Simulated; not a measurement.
Relax this structure to zero stress and force, keeping its symmetry:

```
Zr Ir
1.0
     0.00000    3.67950    3.67950
     3.67950    0.00000    3.67950
     3.67950    3.67950    0.00000
Zr Ir
2 4
Direct
  0.50000 0.50000 0.50000
  0.75000 0.75000 0.75000
  0.12500 0.12500 0.12500
  0.62500 0.12500 0.12500
  0.12500 0.12500 0.62500
  0.12500 0.62500 0.12500
```

The calculation used an electronic-structure code, DFT PBE, scalar-relativistic, plane waves, PAW.

Plane waves to 420 eV, a k mesh through Γ of 8×8×8 on the computed 6-atom cell and Gaussian smearing (0.10 eV); no spin polarisation.

Task: What does it relax to?

Result: The volume increases by 0.44 Å³/atom to 17.04 Å³/atom, and the energy falls by 9.0 meV/atom. Final structure:
Space group Fd-3m:1 (No. 227). a = 7.423 Å, b = 7.423 Å, c = 7.423 Å, α = 90.00°, β = 90.00°, γ = 90.00°
```
atom site symmetry x y z
  Zr    8a      -43m  0.5000  0.0000  0.5000
  Ir   16d      .-3m  0.1250  0.6250  0.1250
```

Spin–orbit coupling is left out, which can shift energies with elements as heavy as these.

Cost: 1 run of about 1.8 core-minutes, on Intel Xeon Processor @ 2.50GHz (Skylake/Cascade Lake) (shared hosts).